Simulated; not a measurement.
Crystal: CaHBr.

```
CELL_PARAMETERS angstrom
3.85800 0.00000 0.00000
0.00000 3.85800 0.00000
0.00000 0.00000 7.91100
ATOMIC_POSITIONS crystal
Br 0.50000 0.00000 0.33000
Br 0.00000 0.50000 0.67000
Ca 0.50000 0.00000 0.86000
Ca 0.00000 0.50000 0.14000
H 0.50000 0.50000 0.00000
H 0.00000 0.00000 0.00000
```

Base run:

```yaml
Program: an electronic-structure code
Functional: r2SCAN
Potentials_or_basis: all-electron LAPW, scalar-relativistic
Cutoff: 177 eV (chosen from the basis error)
Basis_error_allowed: 0.002 eV/atom
k_mesh: 7 × 7 × 4
Occupations: fermi-dirac, width 0.05 eV
Spin: no spin polarisation
```

Its results: band gap on the k mesh 4.37 eV, indirect (least direct gap 4.71 eV); pressure 0.7 GPa; largest force 1.247 eV/Å.

Question: The run is repeated on the same cell with these changes: functional from r2SCAN to LDA. What comes out?

Answer: Band gap on the k mesh 3.56 eV, indirect (least direct gap 3.81 eV); pressure -2.6 GPa; largest force 1.115 eV/Å.

r2SCAN gives the wider gap, since meta-GGAs in the generalised Kohn-Sham scheme recover part of the derivative discontinuity.

Caveats: the mesh misses the band edges, which the band path finds closer together; forces of over 1 eV/Å show positions far from the minimum, so gaps and moduli don't describe the material at rest.

Wall-clock times with 6 atoms in the input: LDA band structure, 7.7 s; r2SCAN band structure, 8.7 s. They ran on 4 threads of Intel Xeon 6975P-C (Granite Rapids). The times give a sense of scale, and aren't a controlled comparison. The hosts were shared, and the program was a development build.
